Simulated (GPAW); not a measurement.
MnAu:

```xyz
2
Lattice="3.1887 0.0000 0.0000 0.0000 3.1887 0.0000 0.0000 0.0000 3.3099" Properties=species:S:1:pos:R:3 pbc="T T T"
Au    0.0000    0.0000    0.0000
Mn    1.5944    1.5944    1.6549
```

The cell comes from a database or a generator and needn't be the stable form of this composition.

| Property | Result |
| --- | --- |
| Program | GPAW 26.7.0 |
| Task | single point |
| Functional | PBE |
| Potentials or basis | GPAW PAW data sets (gpaw-data 1.2.1) |
| Cutoff | 600 eV |
| Basis | pw |
| k mesh | 8 × 8 × 8 |
| Occupations | fermi-dirac, width 0.05 eV |
| Spin | collinear spin, ferromagnetic start |
| Starting moments | [0.0, 4.0] μB |

On this cell: pressure -1.0 GPa; largest force under 0.003 eV/Å; net moment 4.08 μB per cell; site moments Au +0.06; Mn +3.80 μB; band gap on the k mesh none (metal or under the smearing width).

The same run follows on a disturbed copy (atoms moved at random, drawn with an rms of 0.05 Å):

```
CELL_PARAMETERS angstrom
3.18872 0.00000 0.00000
0.00000 3.18872 0.00000
0.00000 0.00000 3.30986
ATOMIC_POSITIONS crystal
Au 0.98159 0.99356 0.01002
Mn 0.49892 0.50159 0.50343
```

What changes?

The energy (extrapolated to zero smearing) moves by +4.1 meV/atom; pressure -0.8 GPa; largest force 0.255 eV/Å; net moment 4.08 μB per cell; site moments Au +0.06; Mn +3.80 μB; band gap on the k mesh none (metal or under the smearing width).

Forces in eV/Å, atoms in the order of the input:
```
Au   0.215  0.100 -0.093
Mn  -0.215 -0.100  0.093
```

Stress tensor (GPa, compression positive):
```
-0.61  0.11 -0.10
 0.11 -0.52 -0.05
-0.10 -0.05 -1.32
```

Caveats: with these Cu and Au data sets, volumes or pressures lay over 1.5 % or 2 GPa off other programs in two to four cells of ten.

Cost: of two timed runs behind this (PBE single point; inputs of 2 atoms), the shorter took 54 s of wall time and the longer 2.9 min, on one thread of Intel Xeon Platinum 8488C (Sapphire Rapids). The hosts were shared with other jobs, which can slow a run.
